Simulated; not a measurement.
The cell is SrC₂ (C2/c) from a database structure; cell and atoms were relaxed with r2SCAN. It is monoclinic, C2/c (No. 15); conventional cell a = 7.042 Å, b = 4.450 Å, c = 7.723 Å, β = 107.2°, 19.26 Å³ an atom. Sr is surrounded by 8 C at 2.76–2.99 Å; C is surrounded by 1 C at 1.25 Å and 4 Sr at 2.76–2.99 Å.

```cif
data_structure
_symmetry_space_group_name_H-M 'P 1'
_symmetry_Int_Tables_number 1
_cell_length_a 4.1648
_cell_length_b 4.1648
_cell_length_c 7.7229
_cell_angle_alpha 104.514
_cell_angle_beta 104.514
_cell_angle_gamma 64.578
_cell_volume 115.55
loop_
_atom_site_label
_atom_site_type_symbol
_atom_site_fract_x
_atom_site_fract_y
_atom_site_fract_z
_atom_site_occupancy
Sr1 Sr 0.17922 0.82078 0.75000 1
Sr2 Sr 0.82078 0.17922 0.25000 1
C1 C 0.42431 0.13234 0.55629 1
C2 C 0.86766 0.57569 0.94371 1
C3 C 0.13234 0.42431 0.05629 1
C4 C 0.57569 0.86766 0.44371 1
```

4 runs of a PAW code on this cell differ in the functional (and in the settings that go with it). Levels are in eV from each run's valence top; v1 is the last filled band, c1 the first empty one.

Run A, mean stress 0.0 GPa (compression positive):
```tsv
point	v5	v3	v1	c1	c2	c3
Γ	-1.10	-0.80	-0.29	3.79	4.69	4.87
C	-1.36	-1.10	-0.14	3.85	5.60	5.77
Y₂	-1.46	-0.95	-0.32	2.53	6.08	6.31
M₂	-1.84	-1.11	-0.32	3.82	3.82	6.42
```

Run B, mean stress -0.4 GPa (compression positive):
```tsv
point	v5	v3	v1	c1	c2	c3
Γ	-0.91	-0.60	-0.15	5.57	6.50	6.66
C	-1.22	-0.93	-0.15	5.60	7.40	7.61
Y₂	-1.33	-0.77	-0.36	4.22	7.98	8.15
M₂	-1.76	-0.96	-0.32	5.56	5.56	8.30
```

Run C, mean stress -0.6 GPa (compression positive):
```tsv
point	v5	v3	v1	c1	c2	c3
Γ	-0.88	-0.57	-0.11	5.86	6.80	6.95
C	-1.20	-0.90	-0.16	5.88	7.71	7.91
Y₂	-1.31	-0.74	-0.36	4.49	8.30	8.47
M₂	-1.74	-0.93	-0.32	5.84	5.84	8.62
```

Run D, mean stress -0.3 GPa (compression positive):
```tsv
point	v5	v3	v1	c1	c2	c3
Γ	-0.91	-0.61	-0.17	4.81	5.73	5.90
C	-1.21	-0.93	-0.15	4.84	6.63	6.83
Y₂	-1.32	-0.78	-0.35	3.48	7.20	7.37
M₂	-1.74	-0.96	-0.32	4.80	4.80	7.52
```

**Question.** Match the runs to r2SCAN, HSE06, DDH-PBE0, PBE0.

**Answer.** A is r2SCAN, B is PBE0, C is DDH-PBE0, D is HSE06. In order of the gap: r2SCAN 2.53, HSE06 3.48, PBE0 4.22, DDH-PBE0 4.49 eV.

Spin-unpolarised throughout; all numbers are computed.

The runs are scalar-relativistic, without spin-orbit coupling.

The stress of a hybrid is loosely converged in these runs.

The meshes of the hybrids are coarse, so their gaps aren't converged to the digits shown.

Time and hardware: 8 timed runs behind this (inputs of 6 atoms) needed 5.8 to 59 s of wall time each (median 38 s), on 4 threads of Arm Neoverse V1. For example: PBE band structure, 5.8 s; r2SCAN single point, 11 s; PBE relaxation, 19 s; PBE0 single point, 37 s; HSE06 single point, 38 s; r2SCAN relaxation, 52 s. Launch command: `dft run input.yaml --threads 4 --pin off --max-ram 5529MiB --backend cpu --events-out ev --progress --plain --runs-dir out`. This isn't a like-for-like benchmark. The hosts were shared, and the program was a development build.
